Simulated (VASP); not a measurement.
# TaC (Fm-3m) in VASP: notebook, part 2 of 2

VASP 6.6.1. The steps go on from the part before.

## 5. Single point, PBE+D4

run.py

```python
from ase.calculators.vasp import Vasp
from ase.dft.bandgap import bandgap
from ase.io import read

atoms = read('POSCAR')
calc = Vasp(
    directory='calc',
    xc='pbe',
    pp='PBE',
    setups={'base': 'minimal', 'Ta': '_pv', 'C': '_h'},
    prec='Accurate',
    encut=900,
    ediff=1e-06,
    ismear=-1,
    sigma=0.1,
    lreal=False,
    lasph=True,
    nelm=100,
    algo='Normal',
    isif=2,
    lwave=False,
    lcharg=False,
    ivdw=13,
    kpts=[10, 10, 10],
    gamma=True,
    nbands=14,
)
atoms.calc = calc

print('energy (eV):', atoms.get_potential_energy())
print('free energy (eV):', atoms.get_potential_energy(force_consistent=True))
print('forces (eV/A):')
print(atoms.get_forces())
print('stress (eV/A^3, Voigt):', atoms.get_stress())
print('Fermi level (eV):', calc.get_fermi_level())
gap, top, bottom = bandgap(calc)
print('band gap (eV):', gap, 'from (spin, k, band)', top, 'to', bottom)
```

POSCAR

```
TaC
1.0
    0.0000000000      2.2230000000      2.2230000000
    2.2230000000      0.0000000000      2.2230000000
    2.2230000000      2.2230000000      0.0000000000
Ta C
1 1
Direct
    0.0000000000      0.0000000000      0.0000000000
    0.5000000000      0.5000000000      0.5000000000
```

Potentials or basis: VASP PAW PBE potentials, release 64 (Ta_pv, C_h).

The run is started by

```sh
$ python run.py
```

What it wrote:

```text
energy (eV): -22.805334549999998
free energy (eV): -22.81253636
forces (eV/A):
[[ 0.  0. -0.]
 [ 0.  0.  0.]]
stress (eV/A^3, Voigt): [-0.0181346 -0.0181346 -0.0181346 -0.        -0.        -0.       ]
Fermi level (eV): 8.75307143
band gap (eV): 0.0 from (spin, k, band) (None, None, None) to (None, None, None)
```

OUTCAR:

```text
ENCUT = 900.000000
   EDIFF = 1.00e-06
   GGA = PE
   PREC = Accurate
   ISIF = 2
   ISMEAR = -1
   NELM = 100
   IVDW = 13
   LASPH = .TRUE.
   LREAL = .FALSE.

 ion  position               nearest neighbor table
   1  0.000  0.000  0.000-   2 2.22   2 2.22   2 2.22   2 2.22   2 2.22   2 2.22
   2  0.500  0.500  0.500-   1 2.22   1 2.22   1 2.22   1 2.22   1 2.22   1 2.22

  LATTYP: Found a face centered cubic cell.
 ALAT       =     4.4460000000

  Lattice vectors:

 A1 = (   0.0000000000,   2.2230000000,   2.2230000000)
 A2 = (   2.2230000000,   0.0000000000,   2.2230000000)
 A3 = (   2.2230000000,   2.2230000000,   0.0000000000)

Analysis of symmetry for initial positions (statically):
=====================================================================
 Subroutine PRICEL returns:
 Original cell was already a primitive cell.

 Routine SETGRP: Setting up the symmetry group for a
 face centered cubic supercell.

 Subroutine GETGRP returns: Found 48 space group operations
 (whereof 48 operations were pure point group operations)
 out of a pool of 48 trial point group operations.

The static configuration has the point symmetry O_h .

Analysis of symmetry for dynamics (positions and initial velocities):
=====================================================================
[... 179 lines left out ...]
     13      15.4213      0.00000
     14      18.8303      0.00000
[... 377 lines left out ...]
      1     -26.8092      2.00000
      2     -26.4920      2.00000
      3     -26.4697      2.00000
      4      -3.7229      2.00000
      5       2.7261      2.00000
      6       4.4049      2.00000
      7       6.0522      2.00000
      8       6.9233      2.00000
      9      11.5424      0.00000
     10      12.8228      0.00000
     11      13.0459      0.00000
     12      16.0694      0.00000
     13      19.1917      0.00000
     14      20.9087      0.00000

 [... further k-points ...]

------------------------ aborting loop because EDIFF is reached ----------------------------------------

  DFT-D4 for vdW energy calculation

  Edisp (eV):   -0.59841

  FORCE on cell =-STRESS in cart. coord.  units (eV):
  Direction    XX          YY          ZZ          XY          YZ          ZX
  --------------------------------------------------------------------------------------
  -------------------------------------------------------------------------------------
  Total       0.39843     0.39843     0.39843     0.00000     0.00000     0.00000
  in kB      29.05483    29.05483    29.05483     0.00000     0.00000     0.00000
  external pressure =       29.05 kB  Pullay stress =        0.00 kB

 VOLUME and BASIS-vectors are now :
 -----------------------------------------------------------------------------
  energy-cutoff  :      900.00
  volume of cell :       21.97
      direct lattice vectors                 reciprocal lattice vectors
     0.000000000  2.223000000  2.223000000    -0.224921278  0.224921278  0.224921278
     2.223000000  0.000000000  2.223000000     0.224921278 -0.224921278  0.224921278
     2.223000000  2.223000000  0.000000000     0.224921278  0.224921278 -0.224921278

 POSITION                                       TOTAL-FORCE (eV/Angst)
 -----------------------------------------------------------------------------------
      0.00000      0.00000      0.00000         0.000000      0.000000     -0.000000
      2.22300      2.22300      2.22300         0.000000      0.000000      0.000000
 -----------------------------------------------------------------------------------
    total drift:                                0.000000     -0.000000     -0.000000

  FREE ENERGIE OF THE ION-ELECTRON SYSTEM (eV)
  ---------------------------------------------------
  free  energy   TOTEN  =       -22.8125363592 eV

  energy  without entropy=      -22.7981327393  energy(sigma->0) =      -22.80533455
```

INCAR:

```text
ENCUT = 900.000000
SIGMA = 0.100000
EDIFF = 1.00e-06
ALGO = Normal
GGA = PE
PREC = Accurate
ISIF = 2
ISMEAR = -1
NBANDS = 14
NELM = 100
IVDW = 13
LASPH = .TRUE.
LCHARG = .FALSE.
LWAVE = .FALSE.
LREAL = .FALSE.
```

It took 14 s on 1 thread of Intel Xeon 6975P-C (Granite Rapids), shared host; peak memory 0.2 GiB.

Results:

```
Free energy                : -22.8125 eV
Pressure                   : 2.9 GPa
Band gap on the k mesh     : none (metal or under the smearing width)
Dispersion energy per atom : -0.299 eV
```

Caveat: the cutoff is under 1.25 times the usual one of these potentials, so pressure, stress and relaxed cells hold a basis-set (Pulay) error; pairwise dispersion overbinds metals, which lowers pressure and volume. Spin-orbit coupling is left out, which matters for the levels of Ta.

## 6. Relaxation of the atoms, AM05+D4 (atoms moved at random, drawn with an rms of 0.15 Å)

INCAR

```
ALGO = Normal
EDIFF = 1E-6
EDIFFG = -0.005
ENCUT = 520
GGA = AM
IBRION = 2
ISIF = 2
ISMEAR = -1
IVDW = 13
LASPH = True
LCHARG = False
LREAL = False
LWAVE = False
NELM = 80
NSW = 60
PREC = Accurate
SIGMA = 0.05
```

KPOINTS

```
k-points
0
Gamma
  10 10 10
```

POSCAR

```
TaC
1.0
    0.0000000000      2.2230000000      2.2230000000
    2.2230000000      0.0000000000      2.2230000000
    2.2230000000      2.2230000000      0.0000000000
Ta C
1 1
Selective dynamics
Direct
    0.0383700000     -0.0162720000     -0.0083670000  F F F
    0.5171840000      0.4255970000      0.5243920000  T T T
```

Potentials or basis: VASP PAW PBE potentials, release 64 (Ta_pv, C).

The run is started by

```sh
$ cat potpaw_PBE.64/Ta_pv/POTCAR potpaw_PBE.64/C/POTCAR > POTCAR
$ mpirun -np 1 vasp_std > vasp.out
```

Wall time 2.2 min (1 thread of Intel Xeon 6975P-C (Granite Rapids), shared host); peak memory 0.27 GiB.

The run converged. Its results:

```yaml
Free_energy: -23.4525 eV
Energy_gained_by_relaxing: 115.8 meV/atom
Ionic_steps: 9
Pressure_after_relaxing: -5.0 GPa
Band_gap_on_the_k_mesh: none (metal or under the smearing width)
Dispersion_energy_per_atom: -0.172 eV
```

Step by step:
```
step  energy change (eV)  largest force (eV/Å)  pressure (GPa)
   1              0.0000                2.5280            0.45
   2             -0.2039                0.8572           -4.37
   3             -0.2312                0.1085           -5.02
   4             -0.2313                0.0915           -5.02
   5             -0.2313                0.1032           -5.02
   6             -0.2316                0.0527           -5.03
   7             -0.2316                0.0432           -5.03
   8             -0.2317                0.0105           -5.03
   9             -0.2317                0.0004           -5.03
```

Final structure:
```yaml
crystal:
  lattice:
    - [0.00000, 2.22300, 2.22300]
    - [2.22300, 0.00000, 2.22300]
    - [2.22300, 2.22300, 0.00000]
  atoms:
    - { symbol: Ta, position: [0.03837, 0.98373, 0.99163] }
    - { symbol: C, position: [0.53838, 0.48372, 0.49163] }
```

Levels at points of the mesh, in eV from the Fermi level:
| k point | band 3 | band 4 | band 5 | band 6 | band 7 | band 8 | band 9 | band 10 | band 11 |
| --- | --- | --- | --- | --- | --- | --- | --- | --- | --- |
| (0.00, 0.00, 0.00) | -34.94 | -14.76 | -1.30 | -1.30 | -1.30 | -0.37 | -0.37 | -0.37 | 0.71 |
| (0.50, 0.00, 0.00) | -35.02 | -10.19 | -8.75 | -5.45 | -5.45 | 2.82 | 2.82 | 3.81 | 5.43 |
| (0.00, 0.50, 0.00) | -35.02 | -10.19 | -8.75 | -5.45 | -5.45 | 2.82 | 2.82 | 3.81 | 5.43 |
| (0.00, 0.00, 0.50) | -35.02 | -10.19 | -8.75 | -5.45 | -5.45 | 2.82 | 2.82 | 3.81 | 5.43 |
| (0.50, 0.50, 0.50) | -35.02 | -10.19 | -8.75 | -5.45 | -5.45 | 2.82 | 2.82 | 3.81 | 5.43 |
| (0.50, 0.50, 0.00) | -35.19 | -12.60 | -4.57 | -4.57 | -1.67 | -1.67 | 2.70 | 4.21 | 4.21 |
| (0.00, 0.50, 0.50) | -35.19 | -12.60 | -4.57 | -4.57 | -1.67 | -1.67 | 2.70 | 4.21 | 4.21 |
| (0.50, 0.00, 0.50) | -35.19 | -12.60 | -4.57 | -4.57 | -1.67 | -1.67 | 2.70 | 4.21 | 4.21 |

Caveat: the PAW data sets were made with another functional, which shifts forces and pressure a little; pairwise dispersion overbinds metals, which lowers pressure and volume. Spin-orbit coupling is left out, which matters for the levels of Ta.

## 7. Overview

```tsv
task	level	potentials or basis	spin	cell	k mesh	cutoff (eV)	smearing	atoms held fixed (from 0)	gap on the mesh (eV)	pressure (GPa)
single point	PBE	VASP PAW PBE potentials, release 54 (Ta_pv, C)	off	as given	10 × 10 × 10	520	gaussian 0.02 eV	-	none	7.3
relaxation of the atoms	PBEsol+D3(BJ)	VASP PAW PBE potentials, release 64 (Ta, C)	SOC, no magnetisation	atoms relaxed from: cell strained at random at fixed volume	7 × 7 × 7	500	gaussian 0.05 eV	[0]	-	-8.1
single point	PBE+D4	VASP PAW PBE potentials, release 64 (Ta_pv, C_h)	off	as given	10 × 10 × 10	900	fermi-dirac 0.1 eV	-	none	2.9
relaxation of the atoms	AM05+D4	VASP PAW PBE potentials, release 64 (Ta_pv, C)	off	atoms relaxed from: atoms moved at random, drawn with an rms of 0.15 Å	10 × 10 × 10	520	fermi-dirac 0.05 eV	[0]	none	-5.0
```

Caveats: the PAW data sets were made with another functional, which shifts forces and pressure a little (some runs); pairwise dispersion overbinds metals, which lowers pressure and volume (some runs); the relaxation stopped at its first step, so nothing moved (some runs); the cutoff is under 1.25 times the usual one of these potentials, so pressure, stress and relaxed cells hold a basis-set (Pulay) error (some runs).

Total energies depend on the potentials used, so only differences within one code and one set of settings carry meaning.
